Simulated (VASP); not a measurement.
ScGa3:

```
Sc Ga
1.0
     4.09500    0.00000    0.00000
     0.00000    4.09500    0.00000
     0.00000    0.00000    4.09500
Sc Ga
1 3
Direct
  0.00000 0.00000 0.00000
  0.00000 0.50000 0.50000
  0.50000 0.00000 0.50000
  0.50000 0.50000 0.00000
```

* Program: VASP 6.6.1
* Task: relaxation of cell and atoms
* Functional: PBEsol
* Potentials or basis: VASP PAW PBE potentials, release 64 (Sc_sv, Ga_d)
* Cutoff: 350 eV
* k mesh: 10 × 10 × 10
* Occupations: gaussian, width 0.1 eV
* Spin: no spin polarisation

At the start: pressure -3.0 GPa; volume 17.17 Å³/atom.

Where does the relaxation end?

Over 11 steps the energy falls by 6.1 meV/atom and the volume is 16.54 Å³/atom (-3.7 %); space group Pm-3m (No. 221, to 0.05 Å).

The path:
```tsv
step	energy change (eV)	largest force (eV/Å)	pressure (GPa)	volume (Å³)
1	0.0000	0.0000	-2.96	68.67
2	-0.0230	0.0000	0.71	65.57
3	-0.0243	0.0000	0.04	66.12
4	-0.0243	0.0000	-0.07	66.17
5	-0.0243	0.0000	-0.03	66.16
6	-0.0243	0.0000	-0.05	66.16
7	-0.0243	0.0000	-0.04	66.16
8	-0.0243	0.0000	-0.05	66.16
9	-0.0243	0.0000	-0.05	66.16
10	-0.0243	0.0000	-0.05	66.16
11	-0.0243	0.0000	-0.02	66.16
```

Final structure:
```
CELL_PARAMETERS angstrom
4.04452 0.00000 0.00000
0.00000 4.04452 0.00000
0.00000 0.00000 4.04452
ATOMIC_POSITIONS crystal
Sc 0.00000 0.00000 0.00000
Ga 0.00000 0.50000 0.50000
Ga 0.50000 0.00000 0.50000
Ga 0.50000 0.50000 0.00000
```

Caveat: the cutoff is under 1.25 times the usual one of these potentials, so pressure, stress and relaxed cells hold a basis-set (Pulay) error; the PAW data sets were made with another functional, which shifts forces and pressure a little.

The PBEsol cell relaxation behind this (4 atoms in its input) took 2.4 min on one MPI rank of Intel Xeon 6975P-C (Granite Rapids). The command was `mpirun -np 1 vasp_std > vasp.out`. The host was shared with other jobs, which can slow a run.
